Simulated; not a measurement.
Trial inputs on In2Au

All trials start from this input:

```yaml
crystal:
  lattice:
    - [0.0, 3.251, 3.251]
    - [3.251, 0.0, 3.251]
    - [3.251, 3.251, 0.0]
  atoms:
    - { symbol: In, position: [0.25, 0.25, 0.25] }
    - { symbol: In, position: [0.75, 0.75, 0.75] }
    - { symbol: Au, position: [0.0, 0.0, 0.0] }
basis:
  ecutwfc: 420
kpoints:
  mp_grid: { grid: [4, 4, 4] }
hamiltonian:
  xc: pbe
scf:
  occupations: { method: gaussian, width: 0.1 }
output:
  forces: true
  stress: true
  eigenvalues: true
```

Command:

```bash
dft run input.yaml --threads 1 --pin off --max-ram 1331MiB --backend cpu --events-out ev --progress --plain --runs-dir out
```

The run converges in 6 SCF iterations on 8 irreducible k-points: pressure 5.66 GPa, no gap.

The inputs are trials, many of them unsound on purpose. Their numbers show the effect of the settings and aren't properties of the material. Each trial's input is given as a difference from the reference's; energies are extrapolated to zero smearing where there is one, and pressure is positive in compression.

Trial 1:

```diff
 scf:
-  occupations: { method: gaussian, width: 0.1 }
+  occupations: { method: cold, width: 0.15 }
+  n_extra_bands: 8
+  mixing: { algorithm: msr1 }
+  convergence: { dr2_threshold: "1e-6 eV" }
+  max_iter: 58
```

How does this run end?

The run converges in 4 SCF iterations on 8 irreducible k-points: energy 0.98 meV per atom above the reference, pressure 5.48 GPa, no gap. It warns that the SCF threshold is loose for the forces; that the SCF threshold is loose for the stress.

Trial 2 (volume scaled):

```diff
 crystal:
   lattice:
-    - [0.0, 3.251, 3.251]
-    - [3.251, 0.0, 3.251]
-    - [3.251, 3.251, 0.0]
+    - [0.0, 3.3660815165, 3.3660815165]
+    - [3.3660815165, 0.0, 3.3660815165]
+    - [3.3660815165, 3.3660815165, 0.0]
 kpoints:
+  band_path: { path: [[0, 0, 0], [0.5, 0, 0], [0.5, 0.5, 0.5]], npoints: 4 }
 hamiltonian:
-  xc: pbe
+  xc: pbesol
```

What does the program give?

The run converges in 6 SCF iterations on 8 irreducible k-points: pressure -5.00 GPa, no gap.

Trial 3:

```diff
 basis:
+  ecutrho_ratio: 4
 hamiltonian:
-  xc: pbe
+  xc: revpbe
```

What happens?

The run converges in 6 SCF iterations on 8 irreducible k-points: pressure 7.39 GPa, no gap.

Trial 4:

```diff
 hamiltonian:
+  dispersion: d4
```

What happens?

The run converges in 6 SCF iterations on 8 irreducible k-points: pressure 2.58 GPa, no gap.

Trial 5:

```diff
 basis:
-  ecutwfc: 420
+  ecutwfc: "13 Ha"
```

How does this run end?

The run converges in 6 SCF iterations on 8 irreducible k-points: energy 2.98 meV per atom above the reference, pressure 5.69 GPa, no gap. It warns that the cutoff lies under the recommended one, 420 eV for these potentials.

Trial 6:

```diff
 hamiltonian:
+  hubbard: { sites: [{ species: In, l: d, u_eff: 2.1 }] }
```

What happens?

The run converges in 10 SCF iterations on 8 irreducible k-points: pressure 5.81 GPa, no gap. It warns that the count of filled bands differs between k-points. Under a U the state reached may not be the lowest.

Wall-clock times with 3 atoms in the input: revPBE single point, 2.5 s; PBE single point (3 runs), 2.4 to 2.9 s each; PBE+D4 single point, 2.7 s; PBEsol single point, 4.4 s; PBE+U single point, 6.1 s. They ran on one thread (processor not recorded). The times give a sense of scale, and aren't a controlled comparison. The program was a development build.
